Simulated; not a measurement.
Runs of the program on LaBi. Symmetry: Fm-3m, No. 225, cubic system. The conventional cell has a = 6.565 Å, b = 6.565 Å, c = 6.565 Å, α = 90.00°, β = 90.00°, γ = 90.00°. Around Bi (site symmetry m-3m) lie 6 La at 3.28 Å. La (site symmetry m-3m) has 6 Bi at 3.28 Å as nearest neighbours.

```tsv
task	level	potentials or basis	spin	k mesh	cutoff (eV)	smearing	basis error allowed	mesh quality	gap on the mesh (eV)	pressure (GPa)
band structure	LDA	all-electron LAPW, relativistic spinors	SOC, no magnetisation	5 × 5 × 5	164	fermi-dirac 0.05 eV	0.001 eV/atom	coarse	-	-1.8
elastic constants	PBEsol	all-electron LAPW, scalar-relativistic	off	5 × 5 × 5	176	fermi-dirac 0.05 eV	0.001 eV/atom	coarse	none	-0.1
single point	PBE	all-electron LAPW, scalar-relativistic	off	4 × 4 × 4	139	fermi-dirac 0.06 eV	0.004 eV/atom	coarse	none	(a)
single point	PBE	all-electron LAPW, scalar-relativistic	off	7 × 7 × 7	164	gaussian 0.021 eV	0.001 eV/atom	not flagged	none	2.3
single point	PBE	all-electron LAPW, scalar-relativistic	off	7 × 7 × 7	164	gaussian 0.027 eV	0.001 eV/atom	not flagged	none	2.3
```

Alike in all rows: cell as given.

Problem. Estimate the missing entries.

Solution. (a) 2.4.

Caveats: some runs use coarse meshes; spin-orbit coupling is left out, which moves the levels of the heavy elements (some runs); the k mesh is thin for a metal, which can move the energy by tens of meV per atom (some runs); a metal's response needs a denser mesh (some runs); elastic constants of metals need much finer meshes, so these are rough (some runs).

A k mesh can miss the band edges, and rows without SOC leave out spin-orbit coupling on Bi, La.

A gap of «none» marks a metal or a gap under the smearing width.

Wall times with 2 atoms in the input: PBE single point (3 runs), 1.6 to 4 s each; PBEsol elastic-constant run, 21 s; LDA band structure with spin-orbit coupling, 57 s. They ran on 2 threads of Arm Neoverse V2. Launch command: `dft run input.yaml --threads 2 --pin off --max-ram 6144MiB --backend cpu --events-out ev --progress --plain --runs-dir out`. This isn't a like-for-like benchmark. The hosts were shared, so the times are rough. The program was a development build.
